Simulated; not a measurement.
# Mo2N: relaxation of cell and atoms with PBEsol

Crystal: Mo2N.

```
Mo N
1.0
    -2.10000    2.10000    4.00000
     2.10000   -2.10000    4.00000
     2.10000    2.10000   -4.00000
Mo N
4 2
Direct
  0.74200 0.74200 0.00000
  0.49200 0.99200 0.50000
  0.00800 0.50800 0.50000
  0.25800 0.25800 0.00000
  0.75000 0.25000 0.50000
  0.00000 0.00000 0.00000
```

```
Program             : unnamed code
Task                : relaxation of cell and atoms
Functional          : PBEsol
Potentials or basis : all-electron LAPW, scalar-relativistic
Basis error allowed : 0.002 eV/atom
k mesh              : 7 × 7 × 7
Occupations         : fermi-dirac, width 0.05 eV
Spin                : no spin polarisation
```

| Property | Result |
| --- | --- |
| Relaxed volume | 11.75 Å³/atom |
| Relaxed cell | a = 4.955 Å, b = 4.955 Å, c = 4.955 Å, α = 129.58°, β = 129.58°, γ = 74.09° |
| Space group after relaxing (to 0.05 Å) | I4_1/amd (No. 141) |
| Energy gained by relaxing | 3.8 meV/atom |
| Ionic steps | 6 |
| Pressure after relaxing | 0.0 GPa |

The path:
```
step  energy change (eV)  largest force (eV/Å)  volume (Å³)
   1              0.0000                0.2701        70.56
   2             -0.0192                0.1285        70.38
   3             -0.0228                0.0081        70.43
   4             -0.0229                0.0031        70.50
   5             -0.0229                0.0015        70.50
   6             -0.0230                0.0014        70.50
```

Final structure:
```cif
data_structure
_symmetry_space_group_name_H-M 'P 1'
_symmetry_Int_Tables_number 1
_cell_length_a 4.9555
_cell_length_b 4.9555
_cell_length_c 4.9555
_cell_angle_alpha 129.575
_cell_angle_beta 129.575
_cell_angle_gamma 74.086
_cell_volume 70.50
loop_
_atom_site_label
_atom_site_type_symbol
_atom_site_fract_x
_atom_site_fract_y
_atom_site_fract_z
_atom_site_occupancy
Mo1 Mo 0.73780 0.73780 0.00000 1
Mo2 Mo 0.48780 0.98780 0.50000 1
Mo3 Mo 0.01220 0.51220 0.50000 1
Mo4 Mo 0.26220 0.26220 0.00000 1
N1 N 0.75000 0.25000 0.50000 1
N2 N 0.00000 0.00000 0.00000 1
```

Run time: 2.9 min on 4 threads of Intel(R) Xeon(R) Processor @ 2.50GHz (Skylake/Cascade Lake), on a shared host, peak memory 0.88 GiB.

Caveat: the k mesh is thin for a metal, which can move the energy by tens of meV per atom.
